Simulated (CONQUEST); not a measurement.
## CdS under changes of volume

One of the cells (20.871 Å³/atom); the others are scaled copies at fixed shape and fractional positions:

```
Cd S
1.0
     3.89368    0.00000    0.00000
     0.00000    3.89368    0.00000
     0.00000    0.00000    5.50649
Cd S
2 2
Cartesian
  0.0000 0.0000 0.0000
  1.9468 1.9468 2.7532
  0.0000 0.0000 2.7532
  1.9468 1.9468 0.0000
```

Measurements of this composition are mostly on another form, of space group No. 186.

* Program: CONQUEST 1.3
* Functional: LDA-VWN
* Potentials or basis: PseudoDojo NC LDA, SZP, grid of 32 × 32 × 48 points
* k mesh: 5 × 5 × 4
* Occupations: fermi-dirac, width 0.027 eV
* Spin: no spin polarisation

```csv
volume (Å³/atom),energy over the lowest point (meV/atom),pressure (GPa)
19.618,0.00,0.6
20.036,1.31,-1.4
20.453,6.89,-2.8
20.871,15.96,-3.9
21.705,43.61,-6.9
22.123,?,?
```

What does the run at 22.123 Å³/atom give?

Energy over the lowest point 63.89 meV/atom; pressure -8.2 GPa.

Worked out: A Birch-Murnaghan fit of order 3 (a polynomial in V^(-2/3)) to the other rows has its minimum at 19.70 Å³/atom with B0 = V·E''(V) = 82 GPa and B' = 4.7. It gives 61.43 meV/atom at 22.123 Å³/atom, against the run's 63.89, and -dE/dV = -7.3 GPa, against -8.2.

Energies are extrapolated to zero smearing.

Caveats: the atomic basis is small; the basis of atomic orbitals isn't converged, which shifts pressures, moduli and gaps; the run breaks the cell's symmetry a little.

Run times: 6 timed runs behind this (LDA-VWN equation of state) took 9.4 to 11 s of wall time each (median 11 s), on one thread of AMD EPYC 9R45 (Zen 5). Launch command: `Conquest`. The hosts were shared with other jobs, which can slow a run.
